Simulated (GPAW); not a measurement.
**LaSb in GPAW: convergence with smearing width (eV)**

Input of the first run (smearing width (eV) 0.5); the others differ in this setting and in those tied to it:

run.py

```python
from ase.dft.bandgap import bandgap
from ase.io import read, write
from ase.units import GPa
from gpaw import GPAW, PW

atoms = read('LaSb.xyz')

calc = GPAW(mode=PW(800),
            xc='PBE',
            kpts={'size': (6, 6, 6), 'gamma': True},
            occupations={'name': 'methfessel-paxton', 'order': 0, 'width': 0.5},
            nbands=27,
            convergence={'density': 1e-05, 'energy': 1e-05},
            maxiter=100,
            txt='gpaw.txt')
atoms.calc = calc
energy = atoms.get_potential_energy()
forces = atoms.get_forces()
stress = atoms.get_stress()
calc.write('gs.gpw')
write('result.traj', atoms)
print(f'Energy: {energy:.6f} eV')
print('Forces (eV/A):')
print(forces.round(4))
print('Stress (GPa):', (stress / GPa).round(3))
print('Fermi level:', round(calc.get_fermi_level(), 4), 'eV')
print(f'Gap: {bandgap(calc)[0]:.4f} eV, direct: {bandgap(calc, direct=True)[0]:.4f} eV')
```

LaSb.xyz

```xyz
2
Lattice="0.0000000000 3.2450000000 3.2450000000 3.2450000000 0.0000000000 3.2450000000 3.2450000000 3.2450000000 0.0000000000" Properties=species:S:1:pos:R:3 pbc="T T T"
La     0.0000000000      0.0000000000      0.0000000000
Sb     3.2450000000      3.2450000000      3.2450000000
```

Potentials or basis: GPAW PAW data sets (gpaw-data 1.2.1), pw.

The run is started by

```bash
$ OMP_NUM_THREADS=1 python run.py
```

Hardware: 1 thread of Arm Neoverse V1, on a shared host.

The values tried are 0.5, 0.3, 0.2, 0.15, 0.1, 0.05, 0.025, 0.01, loosest first. From which on does the pressure stay within 0.1 GPa of the tightest run that finished?

From 0.2 on.

| smearing width (eV) | energy less the tightest run, at zero smearing (meV/atom) | pressure (GPa) | SCF cycles | CPU time (s) | peak memory (GiB) |
| --- | --- | --- | --- | --- | --- |
| 0.5 | 2.22 | 1.40 | 10 | 35 | 0.22 |
| 0.3 | 0.28 | 1.43 | 10 | 35 | 0.22 |
| 0.2 | 0.43 | 1.46 | 10 | 35 | 0.22 |
| 0.15 | 0.38 | 1.49 | 10 | 35 | 0.22 |
| 0.1 | 0.21 | 1.52 | 10 | 35 | 0.22 |
| 0.05 | 0.01 | 1.54 | 10 | 36 | 0.22 |
| 0.025 | 0.00 | 1.55 | 10 | 35 | 0.22 |
| 0.01 | 0.00 | 1.55 | 10 | 35 | 0.22 |

Against the tightest run, the energy stays within 1 meV/atom from 0.3 on. Narrower smearing needs a denser k mesh, so at a fixed mesh the narrowest width isn't the most accurate. The tightest run that finished is the yardstick and may itself not be fully converged.

Caveat, for the tightest run too: one-centre terms of the f shell are cut off. Spin-orbit coupling is left out, which matters for the levels of La, Sb.
